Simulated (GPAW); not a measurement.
# TiPd (Pm-3m) in GPAW: notebook

The runs below take TiPd through equation of state, with LDA, PBEsol, r2SCAN.

All numbers are computed with GPAW 26.7.0; they aren't measurements. Logs are shortened: lines on timing, memory, paths and dates and some standing lists are left out, and cuts for length are marked. The log counts tension as positive stress, the text compression.

## Step 1: Starting point

The structure is cubic, space group Pm-3m (No. 221). Conventional cell: a = 3.180 Å, b = 3.180 Å, c = 3.180 Å, α = 90.00°, β = 90.00°, γ = 90.00°. Pd (site symmetry m-3m) has 8 Ti at 2.75 Å as nearest neighbours. Ti (site symmetry m-3m) is surrounded by 8 Pd at 2.75 Å.

## Step 2: Equation of state, LDA

run.py reads:

```python
from ase import Atoms
from ase.eos import EquationOfState
from ase.io import Trajectory
from ase.units import GPa
from gpaw import GPAW, PW

atoms = Atoms(['Pd', 'Ti'],
              cell=[[3.18, 0.0, 0.0],
                    [0.0, 3.18, 0.0],
                    [0.0, 0.0, 3.18]],
              scaled_positions=[[0.0, 0.0, 0.0],
                                [0.5, 0.5, 0.5]],
              pbc=True)

traj = Trajectory('eos.traj', 'w')
volumes, energies = [], []
for x in [0.94, 0.96, 0.98, 1.0, 1.02, 1.04, 1.06]:
    a = atoms.copy()
    a.set_cell(atoms.cell * x**(1 / 3), scale_atoms=True)
    calc = GPAW(mode=PW(600),
                xc='LDA',
                kpts={'size': (8, 8, 8), 'gamma': True},
                occupations={'name': 'fermi-dirac', 'width': 0.05},
                nbands=27,
                convergence={'density': 1e-05, 'energy': 1e-05},
                maxiter=150,
                txt=f'eos-{x:.2f}.txt')
    a.calc = calc
    energies.append(a.get_potential_energy(force_consistent=True))
    volumes.append(a.get_volume())
    p = -a.get_stress()[:3].mean() / GPa
    calc.write(f'eos-{x:.2f}.gpw')
    traj.write(a)
    print(f'{x:.2f} {volumes[-1]:10.4f} A^3 {energies[-1]:14.6f} eV {p:9.3f} GPa', flush=True)

v0, e0, B = EquationOfState(volumes, energies, eos='birchmurnaghan').fit()
print(f'V0 = {v0:.4f} A^3, E0 = {e0:.6f} eV, B0 = {B / GPa:.2f} GPa')
```

Potentials or basis: the program's PAW data sets (release 1.2.1) made for this functional, pw.

Run with:

```bash
$ OMP_NUM_THREADS=1 python run.py
```

The log of the run:

```text
__  _  _
 | _ |_)|_||  |
 |__||  | ||/\| - 26.7.0

Input parameters:
  mode=PW(ecut=600.0),
  convergence={'density': 1e-05, 'energy': 1e-05},
  kpts=MonkhorstPack(size=(8, 8, 8), gamma=True),
  maxiter=150,
  nbands=27,
  occupations=Occupations(name='fermi-dirac', width=0.05),
  xc=XC(name='LDA')

Diagonalizing LCAO Hamiltonian
Converting LCAO to pw mode
   .-------.
  /|       |
 * |       |
 | |  Ti   |
 | .-------.
 |/       /
 Pd------*

Atoms  # Å, Bohr magnetons
|   | symbol |        x |        y |        z |    initial magnetic moments |
|---|--------|----------|----------|----------|-----------------------------|
| 0 |     Pd | 0.000000 | 0.000000 | 0.000000 | ( 0.0000,  0.0000,  0.0000) |
| 1 |     Ti | 1.557542 | 1.557542 | 1.557542 | ( 0.0000,  0.0000,  0.0000) |

Unit cell  # Å
| periodic |        x |        y |        z |  lengths |    angles |
|----------|----------|----------|----------|----------|-----------|
|      yes | 3.115084 | 0.000000 | 0.000000 | 3.115084 | 90.000000 |
|      yes | 0.000000 | 3.115084 | 0.000000 | 3.115084 | 90.000000 |
|      yes | 0.000000 | 0.000000 | 3.115084 | 3.115084 | 90.000000 |

Number of symmetries: 48
Symmetry operations  # r_c * U_cc + t_c -> r_c
|    | kind |            matrix            |
|----|------|------------------------------|
|  0 |  E   |  1, 0, 0,  0, 1, 0,  0, 0, 1 |
|  1 |  σ   |  1, 0, 0,  0, 1, 0,  0, 0,-1 |
|  2 |  σ   |  1, 0, 0,  0, 0, 1,  0, 1, 0 |
|  3 |  C4  |  1, 0, 0,  0, 0, 1,  0,-1, 0 |
|  4 |  C4  |  1, 0, 0,  0, 0,-1,  0, 1, 0 |
|  5 |  σ   |  1, 0, 0,  0, 0,-1,  0,-1, 0 |
|  6 |  σ   |  1, 0, 0,  0,-1, 0,  0, 0, 1 |
|  7 |  C2  |  1, 0, 0,  0,-1, 0,  0, 0,-1 |
|  8 |  σ   |  0, 1, 0,  1, 0, 0,  0, 0, 1 |
|  9 |  C2  |  0, 1, 0,  1, 0, 0,  0, 0,-1 |
| 10 |  C3  |  0, 1, 0,  0, 0, 1,  1, 0, 0 |
| 11 |  S6  |  0, 1, 0,  0, 0, 1, -1, 0, 0 |
| 12 |  S6  |  0, 1, 0,  0, 0,-1,  1, 0, 0 |
| 13 |  C3  |  0, 1, 0,  0, 0,-1, -1, 0, 0 |
| 14 |  C4  |  0, 1, 0, -1, 0, 0,  0, 0, 1 |
| 15 |  S4  |  0, 1, 0, -1, 0, 0,  0, 0,-1 |
| 16 |  C3  |  0, 0, 1,  1, 0, 0,  0, 1, 0 |
| 17 |  S6  |  0, 0, 1,  1, 0, 0,  0,-1, 0 |
| 18 |  σ   |  0, 0, 1,  0, 1, 0,  1, 0, 0 |
| 19 |  C4  |  0, 0, 1,  0, 1, 0, -1, 0, 0 |
| 20 |  C2  |  0, 0, 1,  0,-1, 0,  1, 0, 0 |
| 21 |  S4  |  0, 0, 1,  0,-1, 0, -1, 0, 0 |
| 22 |  S6  |  0, 0, 1, -1, 0, 0,  0, 1, 0 |
| 23 |  C3  |  0, 0, 1, -1, 0, 0,  0,-1, 0 |
| 24 |  S6  |  0, 0,-1,  1, 0, 0,  0, 1, 0 |
| 25 |  C3  |  0, 0,-1,  1, 0, 0,  0,-1, 0 |
| 26 |  C4  |  0, 0,-1,  0, 1, 0,  1, 0, 0 |
| 27 |  σ   |  0, 0,-1,  0, 1, 0, -1, 0, 0 |
| 28 |  S4  |  0, 0,-1,  0,-1, 0,  1, 0, 0 |
| 29 |  C2  |  0, 0,-1,  0,-1, 0, -1, 0, 0 |
| 30 |  C3  |  0, 0,-1, -1, 0, 0,  0, 1, 0 |
| 31 |  S6  |  0, 0,-1, -1, 0, 0,  0,-1, 0 |
| 32 |  C4  |  0,-1, 0,  1, 0, 0,  0, 0, 1 |
| 33 |  S4  |  0,-1, 0,  1, 0, 0,  0, 0,-1 |
| 34 |  S6  |  0,-1, 0,  0, 0, 1,  1, 0, 0 |
| 35 |  C3  |  0,-1, 0,  0, 0, 1, -1, 0, 0 |
| 36 |  C3  |  0,-1, 0,  0, 0,-1,  1, 0, 0 |
| 37 |  S6  |  0,-1, 0,  0, 0,-1, -1, 0, 0 |
| 38 |  σ   |  0,-1, 0, -1, 0, 0,  0, 0, 1 |
| 39 |  C2  |  0,-1, 0, -1, 0, 0,  0, 0,-1 |
| 40 |  σ   | -1, 0, 0,  0, 1, 0,  0, 0, 1 |
| 41 |  C2  | -1, 0, 0,  0, 1, 0,  0, 0,-1 |
| 42 |  C2  | -1, 0, 0,  0, 0, 1,  0, 1, 0 |
| 43 |  S4  | -1, 0, 0,  0, 0, 1,  0,-1, 0 |
| 44 |  S4  | -1, 0, 0,  0, 0,-1,  0, 1, 0 |
| 45 |  C2  | -1, 0, 0,  0, 0,-1,  0,-1, 0 |
| 46 |  C2  | -1, 0, 0,  0,-1, 0,  0, 0, 1 |
| 47 |  i   | -1, 0, 0,  0,-1, 0,  0, 0,-1 |

BZ-sampling:
  Number of BZ points: 512
  Number of IBZ points: 35

  Monkhorst-Pack size: [8, 8, 8]
  Monkhorst-Pack shift: [0.0625, 0.0625, 0.0625]

K-points  # in reciprocal-cell coordinates
|     |                                coordinates |     weight |
|-----|--------------------------------------------|------------|
|   0 | (  0.00000000,   0.00000000,   0.00000000) | 0.00195312 |
|   1 | (  0.12500000,   0.00000000,   0.00000000) | 0.01171875 |
|   2 | (  0.12500000,   0.12500000,   0.00000000) | 0.02343750 |
|   3 | (  0.12500000,   0.12500000,   0.12500000) | 0.01562500 |
|   4 | (  0.25000000,   0.00000000,   0.00000000) | 0.01171875 |
|   5 | (  0.25000000,   0.12500000,   0.00000000) | 0.04687500 |
|   6 | (  0.25000000,   0.12500000,   0.12500000) | 0.04687500 |
|   7 | (  0.25000000,   0.25000000,   0.00000000) | 0.02343750 |
|   8 | (  0.25000000,   0.25000000,   0.12500000) | 0.04687500 |
|   9 | (  0.25000000,   0.25000000,   0.25000000) | 0.01562500 |
| ... |                                            |            |
|  34 | (  0.50000000,   0.50000000,   0.50000000) | 0.00195312 |

Plane wave coefficients: 1024
Cutoff: 600.0 eV

Spin-components: 1 (collinear spins)
Bands:           27
Projectors:      12
Spin-degeneracy: 2
Datatype:        complex128

Parallelization:
  kpt:    1
  domain: 1
  band:   1

Density:
  Valence electrons: 28.0
  Components: 1
  Grid points: [18 18 18]
  Charge: 0.0  # |e|

Potential:
  Grid points: [18 18 18]

species:
  Pd:
    name:    Palladium
    Z:       46.0
    valence: 16
    core:    30
    charge:  0.0  # [|e|]
    compensation charges:
      type: gauss
      rc: 0.38  # [Å]
      lmax: 2
    cutoffs:
      filter: 2.38  # [Å]
      core: 2.28  # [Å]
    projectors
    | kind |    occ | energy [eV] | rcut [Å] |
    |------|--------|-------------|----------|
    |   5s |  0.000 |      -3.604 |    1.228 |
    |   4p |  6.000 |     -51.371 |    1.360 |
    |   5p |  0.000 |      -0.356 |    1.360 |
    |   4d | 10.000 |      -4.308 |    1.228 |
    |    s |        |      23.607 |    1.228 |
    |    d |        |      22.904 |    1.228 |

    Using partial waves for Pd as LCAO basis

  Ti:
    name:    Titanium
    Z:       22.0
    valence: 12
    core:    10
    charge:  0.0  # [|e|]
    compensation charges:
      type: gauss
      rc: 0.38  # [Å]
      lmax: 2
    cutoffs:
      filter: 2.23  # [Å]
      core: 1.02  # [Å]
    projectors
    | kind |    occ | energy [eV] | rcut [Å] |
    |------|--------|-------------|----------|
    |   3s |  2.000 |     -62.257 |    1.270 |
    |   4s |  2.000 |      -4.593 |    1.270 |
    |   3p |  6.000 |     -38.791 |    1.058 |
    |   4p |  0.000 |      -1.536 |    1.058 |
    |   3d |  2.000 |      -4.463 |    1.058 |
    |    d |        |      22.748 |    1.058 |

    Using partial waves for Ti as LCAO basis

Reference energy: -160272.027157  # eV

eigensolver:
  PPCG
  Converge bands: occupied
  niter=2

density mixing:
  MSR1-Mixer
  Pratt-step length: 0.05
  Maximum mixing coefficient: 0.75
  Old densities: 10
  SVD Regularization: 0.005
  Good broyden scale: 1.0
  Trust region scale: 1.0
  Backstep threshold: 4.0
  History deletion threshold: 6.0
  Fourier metric: weight=20.0, sigma=0.015

occupation numbers:
  Fermi-Dirac:
    width: 0.0500  # eV

poisson solver:
  ecut: 4800.0  # eV

xc functional:
  name: None

convergence criteria:
[... 6 lines left out ...]
|iter     | |      energy | eigst |  dens |
|---------|-|-------------|-------|-------|
|iter:   1| |  -19.171054 | +0.17 |       |
|iter:   2| |  -15.372482 | -1.51 | -0.66 |
|iter:   3| |  -14.393399 | -1.94 | -1.03 |
|iter:   4| |  -13.764927 | -1.61 | -1.20 |
|iter:   5| |  -13.694745 | -2.70 | -1.70 |
|iter:   6| |  -13.660800 | -3.64 | -1.94 |
|iter:   7| |  -13.654329 | -3.56 | -2.27 |
|iter:   8| |  -13.650775 | -4.30 | -2.36 |
|iter:   9| |  -13.650635 | -5.37 | -2.92 |
|iter:  10| |  -13.650647c| -6.49 | -3.57 |
|iter:  11| |  -13.650653c| -7.91c| -4.37 |
|iter:  12| |  -13.650653c| -8.20c| -5.14c|

Converged in 12 steps
Energy contributions relative to reference atoms: (reference = -160272.027157)

Energy contributions:
  Kinetic:           2.200276
  Coulomb:          -7.180355
  Zero:             -0.107212
  External:          0.000000
  Xc:               -8.548792
  Entropy:          -0.029141
  Spinorbit:         0.000000
  ----------------------------
  Free energy:     -13.665224
  Extrapolated:    -13.650653

dipole moment: (-9.407595, -9.407595, -9.407595)  # |e|*Ang

Fermi level: 10.120
Eigenvalues  # (at kpt = [0.000, 0.000, 0.000])
| band index |      eig [eV] | occ [0-2] |
|------------|---------------|-----------|
|          0 |       -46.683 |     2.000 |
|        ... |               |           |
|          5 |       -23.152 |     2.000 |
|          6 |       -23.152 |     2.000 |
|          7 |         2.546 |     2.000 |
|          8 |         4.633 |     2.000 |
|          9 |         4.633 |     2.000 |
|         10 |         6.948 |     2.000 |
[... 8 lines left out ...]
|         19 |        18.481 |     0.000 |
|         20 |        18.481 |     0.000 |
|        ... |               |           |
|         26 |        28.262 |     0.000 |

No gap
No difference between direct/indirect transitions

Stress tensor  # eV/Ang^3
|        x |        y |        z |
|----------|----------|----------|
| 0.013165 | 0.000000 | 0.000000 |
| 0.000000 | 0.013165 | 0.000000 |
| 0.000000 | 0.000000 | 0.013165 |

# Writing to eos-0.94.gpw (mode='')
```

It took 2.2 min on 1 thread of Arm Neoverse V2, shared host; peak memory 0.24 GiB.

Results:

```yaml
Equilibrium_volume: "14.98 Å³/atom (rough: see the caveat)"
Bulk_modulus: 184 GPa (rough)
```

Energy against volume, from the lowest point:
```csv
volume (Å³/atom),energy (meV/atom)
15.114,0.00
15.436,6.86
15.757,20.33
16.079,39.82
16.400,64.57
16.722,93.94
17.043,127.48
```

Caveat: the minimum lies near or beyond the end of the volumes run.

## Step 3: Equation of state, PBEsol

Changes to run.py since step 2:

```diff
@@ -4,3 +4,5 @@
 from ase.units import GPa
-from gpaw import GPAW, PW
+from gpaw import GPAW, PW, setup_paths
+
+setup_paths.insert(0, '.')
 
@@ -20,3 +22,3 @@
     calc = GPAW(mode=PW(600),
-                xc='LDA',
+                xc='PBEsol',
                 kpts={'size': (8, 8, 8), 'gamma': True},
```

Potentials or basis: PAW data sets generated in the run's folder for this functional, pw.

Run with:

```bash
$ gpaw-setup -f PBEsol Pd Ti
$ OMP_NUM_THREADS=1 python run.py
```

Run time: 2.3 min. Hardware: 1 thread of Arm Neoverse V2, shared host; peak memory 0.24 GiB.

Results (log left out):

| Item | Value |
| --- | --- |
| Equilibrium volume | 15.44 Å³/atom |
| Bulk modulus | 170 GPa |
| Pressure derivative of the bulk modulus | 4.7 |

Energy against volume, from the lowest point:
| volume (Å³/atom) | energy (meV/atom) |
| --- | --- |
| 15.114 | 3.66 |
| 15.436 | 0.00 |
| 15.757 | 3.35 |
| 16.079 | 13.11 |
| 16.400 | 28.57 |
| 16.722 | 48.90 |
| 17.043 | 73.75 |

## Step 4: Equation of state, r2SCAN

Changes to run.py since step 3:

```diff
@@ -4,5 +4,3 @@
 from ase.units import GPa
-from gpaw import GPAW, PW, setup_paths
-
-setup_paths.insert(0, '.')
+from gpaw import GPAW, PW
 
@@ -22,3 +20,3 @@
     calc = GPAW(mode=PW(600),
-                xc='PBEsol',
+                xc='MGGA_X_R2SCAN+MGGA_C_R2SCAN',
                 kpts={'size': (8, 8, 8), 'gamma': True},
```

Potentials or basis: GPAW PAW data sets (gpaw-data 1.2.1), pw.

Run with:

```bash
$ OMP_NUM_THREADS=1 python run.py
```

It took 6.6 min on 1 thread of Arm Neoverse V2, shared host; peak memory 1.1 GiB.

It converged, with:

- Equilibrium volume: 15.82 Å³/atom (rough: see the caveat)
- Bulk modulus: 163 GPa (rough)

Energy against volume, from the lowest point:
```csv
volume (Å³/atom),energy (meV/atom)
15.114,17.01
15.436,4.69
15.757,0.00
16.079,2.28
16.400,10.10
16.722,23.95
17.043,42.78
```

Caveat: the PAW data sets were made with another functional, which shifts forces and pressure a little.
